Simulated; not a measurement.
Ca₂BN₂Cl — ⁴³Ca NMR of the central transition

Cell: a COD entry, ions relaxed with PBE at fixed cell.

```cif
data_Ca2BN2Cl
_symmetry_space_group_name_H-M 'Pnma'
_symmetry_Int_Tables_number 62
_cell_length_a 11.6576
_cell_length_b 3.8910
_cell_length_c 8.9650
_cell_angle_alpha 90.000
_cell_angle_beta 90.000
_cell_angle_gamma 90.000
loop_
_atom_site_label
_atom_site_type_symbol
_atom_site_symmetry_multiplicity
_atom_site_Wyckoff_symbol
_atom_site_fract_x
_atom_site_fract_y
_atom_site_fract_z
Ca1 Ca 4 c 0.6704 0.2500 0.4500
Ca5 Ca 4 c 0.0897 0.2500 0.6089
B B 4 c 0.3346 0.2500 0.8183
N13 N 4 c 0.2865 0.2500 0.6829
N17 N 4 c 0.8780 0.2500 0.5419
Cl Cl 4 c 0.4394 0.2500 0.3473
```

One atom of each set is listed.

Computed with an electronic-structure code: DFT, PBE, plane waves and PAW, scalar-relativistic, 420 eV cutoff, Γ-centred 3×7×3 k-points, Fermi–Dirac smearing 0.02 eV.

⁴³Ca has I = 7/2 and Q = -40.80 mb (Pyykkö 2018); at 23.5 T its Larmor frequency is ν₀ = 67.4 MHz. Only the quadrupole interaction is simulated: positions count from each site's isotropic chemical shift, and J coupling is left out, as are shift anisotropy and dipolar coupling, which fast spinning averages.

(1) Give C_Q, η, the quadrupolar product P_Q = |C_Q|(1 + η²/3)^½, the second-order isotropic shift and the breadth of the pattern (fast magic-angle spinning) for each Ca site.

Results:

(1) 

```csv
site,first shell,C_Q (MHz),η,P_Q (MHz),δ_QIS (ppm),breadth (kHz)
Ca1,"3 N at 2.34–2.56 Å, 3 Cl at 2.85–2.95 Å; also 1 B at 2.82 Å",3.37,0.42,3.47,-6.74,1.05
Ca5,"4 N at 2.39–2.54 Å, 2 Cl at 2.91 Å",-3.18,0.76,3.47,-6.75,1.04
```

δ_QIS = −(ν_Q²/30ν₀²)[I(I+1) − 3/4](1 + η²/3) × 10⁶ ppm with ν_Q = 3|C_Q|/[2I(2I−1)]; it falls as 1/B₀² in ppm, and the breadth as 1/B₀ in kHz.

The run behind this (24 atoms in its input) took 3.2 min (wall time) on one thread of Arm Neoverse V1, with a peak memory of 0.95 GiB. The command was `dft run input.yaml --threads 1 --pin off --max-ram 3072MiB --backend cpu --events-out ev --progress --plain --runs-dir out`. The host was shared, and the program was a development build.
